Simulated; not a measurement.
**Sr: a single-point run**

The task is a single-point run on Sr.

Method: DFT, PBE, all-electron LAPW, scalar-relativistic.

### 1 Starting point

Symmetry: I4/mmm, No. 139, tetragonal system. Conventional cell: a = 4.260 Å, b = 4.260 Å, c = 6.085 Å, α = 90.00°, β = 90.00°, γ = 90.00°. Sr (site symmetry 4/mmm) is surrounded by 12 Sr at 4.26 to 4.28 Å.

As a file:

```cif
data_structure
_symmetry_space_group_name_H-M 'P 1'
_symmetry_Int_Tables_number 1
_cell_length_a 4.2811
_cell_length_b 4.2811
_cell_length_c 4.2595
_cell_angle_alpha 60.167
_cell_angle_beta 60.167
_cell_angle_gamma 59.667
_cell_volume 55.20
loop_
_atom_site_label
_atom_site_type_symbol
_atom_site_fract_x
_atom_site_fract_y
_atom_site_fract_z
_atom_site_occupancy
Sr1 Sr 0.00000 0.00000 0.00000 1
```

### 2 Running it

input.yaml reads:

```yaml
crystal:
  lattice:
    - [0.0, 3.0119265, 3.04235]
    - [3.0119265, 0.0, 3.04235]
    - [3.0119265, 3.0119265, 0.0]
  atoms:
    - { symbol: Sr, position: [0.0, 0.0, 0.0] }
kpoints:
  mp_grid: { grid: [10, 9, 11] }
scf:
  occupations: { method: fermi_dirac, width: 0.08 }
  max_iter: 50
hamiltonian:
  xc: pbe
  pseudopotentials: { kind: all_electron, lapw: { basis_error: 0.0005 } }
output:
  forces: true
  stress: true
  eigenvalues: true
```

Run with:

```sh
$ dft run input.yaml --threads 1 --pin off --max-ram 2048MiB --backend cpu --events-out ev --progress --plain --runs-dir out
```

**Question.** How will this run end, and is anything wrong with its input?

This run ends as converged, with warnings (symmetry narrowed by mesh). Its log warns: «crystal.symmetry: narrowed to the stabiliser of the k-point mesh — unitary ops 16 → 2; excluded 14 operations that carry a point of the 10×9×11 mesh (shift [0, 0 ...»

The suspect setting: kpoints.mp_grid.grid is [10, 9, 11]. The risk: uneven k-mesh. It still converged here, which does not make the setting sound.

The test: set kpoints.mp_grid.grid to [10, 10, 10].

Of two timed runs behind this, the shorter needed 6.1 s of wall time and the longer 27 s, on one thread of Arm Neoverse V1. The hosts were shared with other jobs. The program was a development build.
